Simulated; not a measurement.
Write the native input for the program that does the following.

- Task: single point
- Functional: PBE
- Potentials or basis: all-electron LAPW, scalar-relativistic
- Cutoff: 281 eV (chosen from the basis error)
- Basis error allowed: 0.001 eV/atom
- k mesh: 9 × 9 × 5
- Occupations: fermi-dirac, width 0.05 eV
- Spin: no spin polarisation

The system is Sc2C.

```
CELL_PARAMETERS angstrom
3.33284 0.00000 0.00000
-1.66642 2.88632 0.00000
0.00000 0.00000 5.64987
ATOMIC_POSITIONS crystal
Sc 0.33474 0.67270 0.27342
Sc 0.66439 0.32179 0.70835
C 0.00289 0.00530 0.49429
```

The cell comes from a database or a generator and needn't be the stable form of this composition.

The cell isn't the ideal one: atoms moved at random, drawn with an rms of 0.05 Å.

These files were run (other wordings do the same):

input.yaml

```yaml
crystal:
  lattice:
    - [3.3328371529, 0.0, 0.0]
    - [-1.6664185764, 2.8863216411, 0.0]
    - [0.0, 0.0, 5.64986816]
  atoms:
    - { symbol: Sc, position: [0.334738, 0.672705, 0.273419] }
    - { symbol: Sc, position: [0.664387, 0.321789, 0.708348] }
    - { symbol: C, position: [0.002886, 0.005296, 0.494288] }
kpoints:
  mp_grid: { grid: [9, 9, 5] }
scf:
  occupations: { method: fermi_dirac, width: 0.05 }
hamiltonian:
  xc: pbe
  pseudopotentials: { kind: all_electron, lapw: { basis_error: 0.001 } }
output:
  forces: true
  stress: true
  eigenvalues: true
  populations: true
```

Potentials or basis: all-electron LAPW, scalar-relativistic.

Run with:

```sh
$ dft run input.yaml --threads 2 --pin off --max-ram 5120MiB --backend cpu --events-out ev --progress --plain --runs-dir out
```

Results of the run:

The pressure is -0.4 GPa, the largest force is 0.260 eV/Å and the band gap on the k mesh is none (metal or under the smearing width). The loewdin charges are Sc +0.60; C -1.01 e.

Caveat: the atomic charges don't sum to the cell's charge.

Wall time 54 s on 2 threads of Intel(R) Xeon(R) Platinum 8375C CPU @ 2.90GHz (Ice Lake), on a shared host, peak memory 0.7 GiB.
